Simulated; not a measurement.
Compressing HfRu

These are results of DFT PBEsol, scalar-relativistic, plane waves, PAW, not measurements. Settings: 420 eV cutoff, 14×14×14 k-mesh, Gaussian smearing of 0.10 eV, no spin polarisation.

Reference structure (relaxed):

```yaml
crystal:
  lattice:
    - [3.20877, 0.00000, 0.00000]
    - [0.00000, 3.20877, 0.00000]
    - [0.00000, 0.00000, 3.20877]
  atoms:
    - { symbol: Hf, position: [0.00000, 0.00000, 0.00000] }
    - { symbol: Ru, position: [0.50000, 0.50000, 0.50000] }
```

Cell and atoms are relaxed at each pressure within the symmetry of the start, at zero temperature, so transitions that lower the symmetry aren't seen. The k-mesh given is that at zero pressure and may differ at others. a, b and c are the lengths of the cell vectors above.

Spin–orbit coupling is left out, which can shift energies with elements as heavy as these.

| P (GPa) | V (Å³/atom) | V/V0 | a (Å) | b (Å) | c (Å) |
| --- | --- | --- | --- | --- | --- |
| -2 | 16.68 | 1.010 | 3.219 | 3.219 | 3.219 |
| 0 | 16.52 | 1.000 | 3.209 | 3.209 | 3.209 |
| 2 | 16.37 | 0.991 | 3.199 | 3.199 | 3.199 |
| 5 | 16.15 | 0.977 | 3.184 | 3.184 | 3.184 |
| 10 | 15.82 | 0.958 | 3.163 | 3.163 | 3.163 |
| 20 | 15.25 | 0.923 | 3.125 | 3.125 | 3.125 |
| 40 | 14.35 | 0.869 | 3.062 | 3.062 | 3.062 |

(1) What bulk modulus and pressure derivative fit these points?

## Answers

(1) A third-order Birch–Murnaghan fit gives B0 = 212 GPa and B0' = 4.2.

Run times: 7 of the runs behind this (inputs of 2 atoms) took 4.5 to 29 s of wall time each (median 8 s), on one thread of AMD EPYC 9R45 (Zen 5) or Arm Neoverse V2. For example: PBEsol cell relaxation, 29 s. Launch command of the longest: `dft run input.yaml --threads 1 --pin off --max-ram 3072MiB --backend cpu --events-out ev --progress --plain --runs-dir out`. The hosts were shared, and the program was a development build.
